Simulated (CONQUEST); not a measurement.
TiS:

```xyz
4
Lattice="3.2171 0.0000 0.0000 0.0000 3.2672 0.0000 0.0000 0.0000 5.6589" Properties=species:S:1:pos:R:3 pbc="T T T"
Ti    0.0000    0.0000    3.7726
Ti    0.0000    1.6336    0.9432
S     1.6085    0.0000    0.0000
S     1.6085    1.6336    2.8295
```

The cell comes from a database or a generator and needn't be the stable form of this composition.

* Program: CONQUEST 1.3
* Task: single point
* Functional: PBE
* Potentials or basis: PseudoDojo NC PBE, DZP, grid cutoff 150 Ha
* k mesh: 8 × 8 × 5
* Occupations: fermi-dirac, width 0.05 eV
* Spin: no spin polarisation

On this cell: pressure 1.9 GPa; largest force 0.004 eV/Å; band gap on the k mesh none (metal or under the smearing width).

The same run follows on a disturbed copy (atoms moved at random, drawn with an rms of 0.05 Å):

```
Ti S
1.0
     3.21706    0.00000    0.00000
     0.00000    3.26717    0.00000
     0.00000    0.00000    5.65891
Ti S
2 2
Direct
  0.99974 0.48994 0.16766
  0.99974 0.98994 0.66766
  0.49199 0.49403 0.50154
  0.49199 0.99403 0.00154
```

Problem. What changes?

Solution. The energy (extrapolated to zero smearing) moves by +1.6 meV/atom; pressure 2.2 GPa; largest force 0.231 eV/Å; band gap on the k mesh none (metal or under the smearing width).

Forces in eV/Å, atoms in the order of the input:
```
Ti  -0.188  0.130  0.039
Ti  -0.188  0.130  0.039
S    0.186 -0.132 -0.039
S    0.186 -0.132 -0.039
```

Stress tensor (GPa, compression positive):
```
 2.68 -0.07 -0.02
-0.07  2.00  0.33
-0.02  0.33  1.78
```

Caveats: the box holds several primitive cells, so bands are folded and the points are those of the box's own zone; the basis of atomic orbitals isn't converged, which shifts pressures, moduli and gaps.

Time and hardware: of two timed runs behind this (PBE single point), the shorter needed 3.4 min of wall time and the longer 3.5 min, on one thread of AMD EPYC 7R43 (Zen 3). Launch command: `Conquest`. The hosts were shared with other jobs.
